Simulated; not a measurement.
**BiClO: do energies and stresses tell the same story?**

Method: DFT PBE, scalar-relativistic, plane waves, PAW.

Plane waves to 420 eV, a k mesh through Γ of 6×6×4 on the computed 6-atom cell and Gaussian smearing (0.02 eV); no spin polarisation.

Relaxed cell: P4/nmm, a = 3.911 Å, b = 3.911 Å, c = 8.110 Å, α = 90.00°, β = 90.00°, γ = 90.00°, 6 atoms in the primitive cell. Whether it is the stable form of this composition wasn't checked.

Energies at zero smearing and pressures from the stress tensor, at volumes with shape and atoms relaxed:
| V (Å³/atom) | E − E(first) (meV/atom) | P (GPa) |
| --- | --- | --- |
| 18.193 | 0.00 | 4.188 |
| 18.813 | -11.97 | 2.184 |
| 19.433 | -17.71 | 0.988 |
| 20.053 | -20.02 | 0.375 |
| 20.673 | -20.65 | 0.013 |
| 21.294 | -20.49 | -0.202 |
| 21.914 | -20.03 | -0.211 |
| 22.741 | -19.24 | -0.241 |

Problem. Check P = −dE/dV between neighbouring volumes, and get the bulk modulus from the pressures alone.

Solution. With 1 eV/Å³ = 160.2 GPa:
```csv
middle V (Å³/atom),−ΔE/ΔV (GPa),mean P (GPa)
18.503,3.092,3.186
19.123,1.482,1.586
19.743,0.597,0.681
20.363,0.164,0.194
20.984,-0.041,-0.094
21.604,-0.118,-0.206
22.327,-0.154,-0.226
```

The two differ by 0.104 GPa at most. The mean of two end pressures misses the average over a step by about ΔV² P″/12, up to 0.080 GPa here; with that taken off 0.098 GPa remains, from the finite cutoff, the mesh or the relaxation's tolerance. Around V = 20.673 Å³/atom, the two neighbours give B = −V ΔP/ΔV = 20.673 × 0.577 / 1.240 = 9.6 GPa, against B0 = 9.5 GPa from the Birch–Murnaghan fit of the energies, which describes these points poorly (B0' = 27.2).

Spin–orbit coupling is left out, which can shift energies with elements as heavy as these. The cell holds layers, and where no dispersion correction was added their binding is poorly described.

Wall-clock times with 6 atoms in the input, where recorded: PBE cell relaxation, 35 s; PBE fixed-volume relaxation (7 runs), 82 s to 1.7 min each; PBE single point, 2.2 min. They ran on one thread of Arm Neoverse N1. Launch command: `dft run input.yaml --threads 1 --pin off --max-ram 2560MiB --backend cpu --events-out ev --progress --plain --runs-dir out`. Each time covers all that its run computed. The hosts were shared, so the times are rough. The program was a development build.
